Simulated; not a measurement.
# W2N: one atom moved along a line

Computed with DFT PBEsol, scalar-relativistic, plane waves, PAW. Cutoff 420 eV, Γ-centred 18×18×4 k-points, Gaussian smearing of 0.15 eV. Spin–orbit coupling is left out, which can shift energies with elements as heavy as these. No spin polarisation. Energies are free energies at this smearing, counted from the undisturbed cell; pressure is positive in compression.

Reference structure (relaxed at this level; with this scan's settings it stands at 0.2 GPa; it needn't be the usual structure):

```
W N
1.0
     2.80246    0.00000    0.00000
    -1.40123    2.42701    0.00000
     0.00000    0.00000   17.45168
W N
6 3
Direct
  0.00000 0.00000 0.07593
  0.00000 0.00000 0.92407
  0.33333 0.66667 0.26252
  0.66667 0.33333 0.73748
  0.33333 0.66667 0.41761
  0.66667 0.33333 0.58239
  0.00000 0.00000 0.50000
  0.33333 0.66667 0.15068
  0.66667 0.33333 0.84932
```

Atom 7 (N) is moved by x along the Cartesian unit vector (-0.647, -0.374, -0.664); the cell and all other atoms stay fixed. The cell is metallic on the mesh throughout.

| x (Å) | ΔE (meV/cell) |
| --- | --- |
| -0.3000 | 602.3 |
| -0.1000 | 56.5 |
| 0.0000 | 0.0 |
| 0.0500 | 13.9 |
| 0.1500 | 130.9 |
| 0.2000 | 241.9 |
| 0.2500 | 396.2 |

Problem. Predict the force along x on the moved atoms (eV/Å) at each point.

Solution.
```csv
x (Å),force along x on the moved atoms (eV/Å)
-0.3000,4.71
-0.1000,1.16
0.0000,0.00
0.0500,-0.56
0.1500,-1.84
0.2000,-2.63
0.2500,-3.57
```

Timing: 7 of the runs behind this (PBEsol single point; inputs of 9 atoms) took 34 to 86 s of wall time each (median 60 s), on 2 threads of Intel Xeon 6975P-C (Granite Rapids) or Intel Xeon Platinum 8375C (Ice Lake). Launch command: `dft run input.yaml --threads 2 --pin off --max-ram 5120MiB --backend cpu --events-out ev --progress --plain --runs-dir out`. The hosts were shared, and the program was a development build.
